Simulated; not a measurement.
# TiFe: under pressure

An exercise on one series of results from a longer session: the logs are not shown, and one member is left open.

Computed with an electronic-structure code (DFT PBEsol, scalar-relativistic, plane waves, PAW, unless a step's input says otherwise).

2 further runs of the same task are left out: 2 set aside as unsound or not needed.

### The starting structure

The structure is cubic, space group Pm-3m (No. 221). The conventional cell has a = 2.916 Å, b = 2.916 Å, c = 2.916 Å, α = 90.00°, β = 90.00°, γ = 90.00°. Ti (site symmetry m-3m) has 8 Fe at 2.53 Å in its first shell of neighbours. Around Fe (site symmetry m-3m) lie 8 Ti at 2.53 Å.

Coordinates:

```cif
data_structure
_symmetry_space_group_name_H-M 'Pm-3m'
_symmetry_Int_Tables_number 221
_cell_length_a 2.9164
_cell_length_b 2.9164
_cell_length_c 2.9164
_cell_angle_alpha 90.000
_cell_angle_beta 90.000
_cell_angle_gamma 90.000
_cell_volume 24.80
loop_
_atom_site_label
_atom_site_type_symbol
_atom_site_symmetry_multiplicity
_atom_site_Wyckoff_symbol
_atom_site_fract_x
_atom_site_fract_y
_atom_site_fract_z
_atom_site_occupancy
Ti1 Ti 1 b 0.50000 0.50000 0.50000 1
Fe1 Fe 1 a 0.00000 0.00000 0.00000 1
```

It is the result of an earlier relaxation at this level (volume 12.40 Å³/atom; gap on the mesh: none (metal)).

Set-up of the first run:

input.yaml

```yaml
crystal:
  lattice:
    - [2.9258935777, 0.0, 0.0]
    - [0.0, 2.9258935777, 0.0]
    - [0.0, 0.0, 2.9258935777]
  atoms:
    - { symbol: Ti, position: [0.5, 0.5, 0.5] }
    - { symbol: Fe, position: [0.0, 0.0, 0.0] }
basis:
  ecutwfc: 420
kpoints:
  mp_grid: { grid: [14, 14, 14] }
hamiltonian:
  xc: pbesol
scf:
  occupations: { method: gaussian, width: 0.1 }
output:
  forces: true
  stress: true
  eigenvalues: true
  write_density: true
  write_potential: true
  elf: true
  volumetric_format: npy
relax:
  adjacent_minimum: "off"
  f_tol: 0.008
  max_steps: 50
  cell: { stress_tol: 0.08, p_target: -1.0 }
```

Launch:

```
dft run input.yaml --threads 1 --pin off --max-ram 2560MiB --backend cpu --events-out ev --progress --plain --runs-dir out
```

Steps of the session up to this table: Relaxing at -1 GPa; 1 GPa; Target pressure 4 GPa; Target pressure 12 GPa; 25 GPa; 50 GPa; Relaxing at 90 GPa.

One table of the session follows, with a row left open; its other results are not shown here.

It belongs to the step «Volume, cell and gap against pressure». Lengths are those of the vectors of the cell that was run:

| P (GPa) | V (Å³/atom) | a (Å) | b (Å) | c (Å) | ΔH (eV/atom) |
| --- | --- | --- | --- | --- | --- |
| -1 | 12.46 | 2.921 | 2.921 | 2.921 | -0.078 |
| 0 | 12.40 | 2.916 | 2.916 | 2.916 | 0.000 |
| 1 | 12.34 | 2.912 | 2.912 | 2.912 | 0.077 |
| 4 | ? | ? | ? | ? | ? |
| 12 | 11.78 | 2.867 | 2.867 | 2.867 | 0.905 |
| 25 | 11.24 | 2.823 | 2.823 | 2.823 | 1.838 |
| 50 | 10.47 | 2.756 | 2.756 | 2.756 | 3.529 |
| 90 | 9.59 | 2.677 | 2.677 | 2.677 | 6.027 |

Estimate the missing values for P (GPa) = 4.

Worked estimate for «V (Å³/atom)». A straight line through the neighbours (1, 12.34) and (12, 11.78) gives 12.34 + (11.78 − 12.34) × (4 − 1) / (12 − 1) = 12.19; a parabola fitted to 4 rows on both sides gives 12.18.

As computed: V (Å³/atom): 12.17; a (Å): 2.898; b (Å): 2.898; c (Å): 2.898; ΔH (eV/atom): 0.307. In «V (Å³/atom)» the line misses by +0.02 and the parabola by +0.01.

ΔH is E + PV over the energy at zero pressure; a, b and c are the vectors of the computed cell. 

Limits of these values: Warnings in the runs' records: seeded moment not kept.

Time and hardware: 8 timed runs behind this (inputs of 2 atoms) took 6.9 to 37 s of wall time each (median 13 s), on one thread of Arm Neoverse V1. Among them: PBEsol cell relaxation, 37 s. The hosts were shared, so the times are rough. The program was a development build.
